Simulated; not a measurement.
# HgTe: pressure as volume scale varies

Periodic Kohn-Sham DFT of a crystal at fixed atoms, scaled to volume_scale times the given cell; pressure positive in compression, energy less spherical unpolarised free atoms, largest_vzz the field gradient of largest size among the nuclei. The results are calculated, by an electronic-structure code.

The cell before it is scaled or strained (space group Fm-3m, No. 225):
```
cell vectors (Å)
   0.0000     2.9215     2.9215
   2.9215     0.0000     2.9215
   2.9215     2.9215     0.0000
atoms (fractions of the cell vectors)
Hg  0.00000  0.00000  0.00000
Te  0.50000  0.50000  0.50000
```

Settings of every row: method frozen-core PAW; functional PBE; relativity scalar; k mesh 10x10x10; filling fermi-dirac; smearing width 0.08 eV; wave cutoff 420 eV; paw set soft_2.

Atom start moment: 0 on all atoms.

Limits: no spin-orbit coupling on heavy atoms.

```csv
row,volume scale,V (Å³/atom),pressure (GPa)
1,0.94,23.439,17.301
2,0.9405,23.452,17.233
3,0.96,23.938,14.727
4,0.98,24.437,12.421
5,0.99,24.686,11.36
6,1,24.935,10.356
7,1.01,25.185,9.407
8,1.02,25.434,?
9,1.04,25.933,6.856
10,1.06,26.432,5.377
```

Question: what pressure should row 8 give?

Worked fit of pressure. Take u = (V_r/V)^(2/3) − 1 with V_r = 24.686 Å³ an atom, which is twice the finite (Eulerian) strain; such expansions in the strain, on which the Birch-Murnaghan equation of state is built, carry the rest volume and the bulk modulus. The shown rows have u = 0.03516, 0.03478, 0.02072, 0.00678, 0, -0.00667, -0.01325, -0.03232, -0.04454. Least squares give pressure = 11.3607 + 153.251 × u + 437.49 × u² + 286 × u³ GPa; a parabola predicts inner rows, each left out in turn, worse (root mean square 0.0047 against 0.0017 GPa). The rows lie off it by -0.001, 0.001, 0.001, 0.001, -0.001, -0.002, 0.001, 0.001, -0.001. The withheld row has u = -0.0197, so the fit gives 11.3607 + 153.251 × (-0.0197) + 437.49 × (-0.0197)² + 286 × (-0.0197)³ = 8.509 GPa.

The calculation gave 8.508 GPa. The fit lies 0.001 GPa (0.0084 % of the column's range) above it, one unit of the last digit.

Run times: 10 timed runs behind this (inputs of 2 atoms) took 2.7 to 9.6 s of wall time each (median 2.8 s), on one thread of Intel Xeon 6975P-C (Granite Rapids), where recorded. Some hosts were shared, and the program was a development build.
